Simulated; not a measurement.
## What a change of settings does to a run on AgCl

The cell is COD entry 9011666, as deposited and not checked against the literature; nothing was relaxed. The listed cell was then made from it by scaling, straining or moving an atom.

First run: DFT, PBE, all-electron LAPW, scalar-relativistic.

Command: `dft run input.yaml --threads 1 --pin off --max-ram 2048MiB --backend cpu --events-out ev --progress --plain --runs-dir out` The run took 20 s on 1 thread of Arm Neoverse V2, on a shared host.

```yaml
crystal:
  lattice:
    - [0.0, 2.77315, 2.77315]
    - [2.77315, 0.0, 2.77315]
    - [2.77315, 2.77315, 0.0]
  atoms:
    - { symbol: Ag, position: [0.509015019, 0.509015019, 0.490984981] }
    - { symbol: Cl, position: [0.0, 0.0, 0.0] }
kpoints:
  mp_grid: { grid: [9, 9, 9] }
scf:
  occupations: { method: fermi_dirac, width: 0.01 }
hamiltonian:
  xc: pbe
  pseudopotentials: { kind: all_electron, lapw: { basis_error: 0.0005 } }
output:
  forces: true
  stress: true
  eigenvalues: true
```

Result: converged; pressure 1.65 GPa; largest force 0.058 eV/Å; gap on the k mesh 0.96 eV (the mesh can miss the band edges); 7 SCF iterations.

The input is then changed:

```diff
@@ -8,7 +8,7 @@
     - { symbol: Cl, position: [0.0, 0.0, 0.0] }
 kpoints:
-  mp_grid: { grid: [9, 9, 9] }
+  mp_grid: { grid: [3, 3, 3] }
 scf:
-  occupations: { method: fermi_dirac, width: 0.01 }
+  occupations: { method: fermi_dirac, width: 0.1 }
 hamiltonian:
   xc: pbe
```

**Question.** Predict the outcome of the changed run.

**Answer.** It converged; energy at zero smearing +29.4 meV/atom from the first run; pressure 2.15 GPa; largest force 0.063 eV/Å; gap on the k mesh 1.29 eV (the mesh can miss the band edges); 7 SCF iterations.

The results part of its log:

```
SCF 1 converged in 7 iterations: F = -157215.115380 eV  dr2 = 4.56e-9
SCF converged after 7 iterations
Free energy (F): -157215.115380 eV
Harris-Foulkes:  -157215.115380 eV  (|F-HF|=4.86e-9)
Internal energy: -157215.114647 eV  (E = F + TS)
E sigma→0 (E₀):  -157215.115014 eV
Entropy (-TS):   -0.000734 eV (-0.367 meV/atom)
Fermi energy:    9.439061 eV
--- Per-component energies (eV) ---
  E_band       = -1862.409634
  E_kinetic    = 163871.913700
  E_xc         = -4834.780648
  E_electrostatic = -316252.247699  (all electrons and nuclei)
  E_smearing   = -0.000734  (= −TS)
  E_closure    = 0.000000  (closes the sum)
  E_atoms      = -157209.811095  (free atoms, spherical and without spin; not in F)
  Σ components = -157215.115380   (vs F -157215.115380, Δ=0.00e0)
  Basis errors (estimates in eV, not in F): energy 2.0e-4 per atom: plane waves 1.9e-4 (1.0e-4 summed), levels above the bands 3.2e-44, relativity 4.4e-8, radial functions 1.9e-5, core shells 1.6e-7; eigenvalues (radial functions only) 2.8e-6; not estimated: angular momenta, meshes, grids; target (lapw.basis_error) 5.0e-4; muffin-tin radii Cl 1.220 Å, Ag 1.503 Å
--- Forces (eV/Å), atoms counted from 1 ---
  atom   1  Ag     0.00000000     0.00000000    -0.06321534
  atom   2  Cl    -0.00000000     0.00000000     0.06323137
  max |Σ_I F_I| component: 1.60e-5 eV/Å
--- Stress (GPa, compression-positive) ---
        2.109793       0.000000       0.000000
        0.000000       2.109793       0.000000
        0.000000       0.000000       2.229934
  P = ⅓ Tr σ = 2.1498 GPa (21.498 kbar)
--- Band table (eV; the first three rows and the last of 6) ---
  k-point 0: bands = ["-236.7931", "-175.7099", "-175.7096", "-175.7096", "-80.6978", "-44.2333", "-44.2329", "-44.2329", "-6.0829", "6.4723", "6.5140", "6.5140", "6.5635", "6.6066", "6.7907", "6.7907", "6.8736", "9.9410", "19.7184", "19.7184", "19.7194"]
  k-point 1: bands = ["-236.7931", "-175.7099", "-175.7096", "-175.7096", "-80.6978", "-44.2352", "-44.2335", "-44.2332", "-5.7567", "4.2980", "5.0966", "5.0994", "6.8331", "6.8331", "7.1182", "8.6483", "8.6526", "12.7277", "16.0410", "17.3515", "17.3581"]
  k-point 2: bands = ["-236.7931", "-175.7099", "-175.7096", "-175.7096", "-80.6977", "-44.2349", "-44.2342", "-44.2337", "-5.7188", "4.4581", "5.9278", "5.9328", "6.3429", "6.7549", "7.2167", "7.2186", "7.5917", "12.2579", "16.5350", "17.3125", "19.5378"]
  k-point 5: bands = ["-236.7931", "-175.7099", "-175.7096", "-175.7096", "-80.6977", "-44.2353", "-44.2349", "-44.2337", "-5.6010", "4.4875", "4.9857", "5.0688", "6.8196", "6.9426", "7.2112", "7.4130", "8.4370", "13.3371", "15.6377", "16.9337", "18.1012"]
```
